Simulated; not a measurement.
# Structure relaxation of In2Si2O7

Computed with an electronic-structure code, DFT PBE, scalar-relativistic, plane waves, PAW.

The start is a database structure of In2Si2O7, space group C2/m (No. 12).

Input of the last, converged step (default PAW datasets):

```yaml
crystal:
  lattice:
    - [3.3578359651, -4.3690884355, 0.0]
    - [3.3578359651, 4.3690884355, 0.0]
    - [-1.0697617457, 0.0, 4.6388337126]
  atoms:
    - { symbol: In, position: [0.692079418, 0.307920582, 0.0] }
    - { symbol: In, position: [0.307920582, 0.692079418, 0.0] }
    - { symbol: Si, position: [0.21938241, 0.21938241, 0.4096448709] }
    - { symbol: Si, position: [0.78061759, 0.78061759, 0.5903551291] }
    - { symbol: O, position: [0.0, 0.0, 0.5] }
    - { symbol: O, position: [0.3899939014, 0.3899939014, 0.7165289615] }
    - { symbol: O, position: [0.6100060986, 0.6100060986, 0.2834710385] }
    - { symbol: O, position: [0.0787720467, 0.3896231273, 0.2184833441] }
    - { symbol: O, position: [0.6103768727, 0.9212279533, 0.7815166559] }
    - { symbol: O, position: [0.9212279533, 0.6103768727, 0.7815166559] }
    - { symbol: O, position: [0.3896231273, 0.0787720467, 0.2184833441] }
basis:
  ecutwfc: 420
kpoints:
  mp_grid: { grid: [4, 4, 6] }
hamiltonian:
  xc: pbe
scf:
  occupations: { method: gaussian, width: 0.02 }
output:
  forces: true
  stress: true
  eigenvalues: true
relax:
  adjacent_minimum: "off"
  f_tol: 0.01
  max_steps: 80
  cell: { stress_tol: 0.05 }
```

Launched as:

```bash
dft run input.yaml --threads 1 --pin off --max-ram 2560MiB --backend cpu --events-out ev --progress --plain --runs-dir out
```

It took 96 s on 1 thread of Arm Neoverse V1, with other jobs on the host, peak memory 0.49 GiB.

End of the output:

```
SCF converged after 5 iterations
Free energy (F): -16446.532733 eV
Harris-Foulkes:  -16446.532733 eV  (|F-HF|=1.24e-10)
Internal energy: -16446.532733 eV  (E = F + TS)
E sigma→0 (E₀):  -16446.532733 eV
Fermi energy:    7.351588 eV
--- Per-component energies (eV) ---
  E_band       = -144.516522
  E_kinetic    = 1817.941542
  E_local      = -5163.310527  (includes V_loc(G=0)·N_el)
  E_nonlocal   = 1127.479003
  E_hartree    = 1955.335429
  E_xc         = -1055.769267
  E_vxc        = -950.143332  (∫ρ·V_xc dr)
  E_paw        = -10459.788010  (= ΣΔE_a)
  E_vpaw       = -887.171661  (= ΣTr[D̂ρ^β])
  E_aug_tail   = 0.017486  (compensation charges beyond the density's cutoff)
  E_ewald      = -4668.438389
  E_smearing   =  0.000000  (= −TS)
  E_closure    = 0.000000  (closes the sum)
  Σ components = -16446.532733   (vs F -16446.532733, Δ=0.00e0)
--- Forces (eV/Å), atoms counted from 1 ---
  atom   1  In     0.00000000    -0.00982883     0.00000000
  atom   2  In     0.00000000     0.00982883     0.00000000
  atom   3  Si    -0.00724245     0.00000000    -0.00233395
  atom   4  Si     0.00724245     0.00000000     0.00233395
  atom   5  O      0.00000000     0.00000000     0.00000000
  atom   6  O     -0.00041280     0.00000000    -0.00299972
  atom   7  O      0.00041280     0.00000000     0.00299972
  atom   8  O      0.00092780     0.00158115    -0.00068114
  atom   9  O     -0.00092780     0.00158115     0.00068114
  atom  10  O     -0.00092780    -0.00158115     0.00068114
  atom  11  O      0.00092780    -0.00158115    -0.00068114
  max |Σ_I F_I| component: 8.67e-19 eV/Å
--- Stress (GPa, compression-positive) ---
        0.012026       0.000000      -0.009582
        0.000000       0.025415       0.000000
       -0.009586       0.000000       0.026382
  P = ⅓ Tr σ = 0.0213 GPa (0.213 kbar)
--- Relaxed structure (5 steps of the walk, 5 accepted, 1 SCFs on fresh bases) ---
  F+E_penalty+E_count = -16446.53273262 eV   max|allowed force component| = 9.829e-3 eV/Å   (the final SCF, on the basis selected at the relaxed cell)
  cell:  # Å, volume = 136.3732 Å³
    - [3.359693, -4.373146, 0.000882]
    - [3.359693, 4.373146, 0.000882]
    - [-1.069135, 0.000000, 4.640654]
  atoms:
    - { symbol: In, position: [0.691686, 0.308314, 0.000000] }
    - { symbol: In, position: [0.308314, 0.691686, 0.000000] }
    - { symbol: Si, position: [0.219125, 0.219125, 0.409120] }
    - { symbol: Si, position: [0.780875, 0.780875, 0.590880] }
    - { symbol: O, position: [0.000000, 0.000000, 0.500000] }
    - { symbol: O, position: [0.389727, 0.389727, 0.715995] }
    - { symbol: O, position: [0.610273, 0.610273, 0.284005] }
    - { symbol: O, position: [0.078456, 0.389303, 0.218294] }
    - { symbol: O, position: [0.610697, 0.921544, 0.781706] }
    - { symbol: O, position: [0.921544, 0.610697, 0.781706] }
    - { symbol: O, position: [0.389303, 0.078456, 0.218294] }
```

Absolute energies hang on the potentials; compare differences alone.

The result has space group C2/m (No. 12). In has 6 O at 2.15–2.28 Å; around Si lie 4 O at 1.63–1.65 Å; O on Wyckoff site c (1 atom of the primitive cell) is coordinated by 2 Si at 1.63 Å; around O on Wyckoff site i (2 atoms of the primitive cell) lie 1 Si at 1.64 Å.

Against the elements it lies at -2.222 eV/atom. Energies over the elements count from the elements' standard structures at the same level (O₂ as a molecule), with no empirical corrections.

Symmetry constrained the relaxation, so the result can be a saddle point.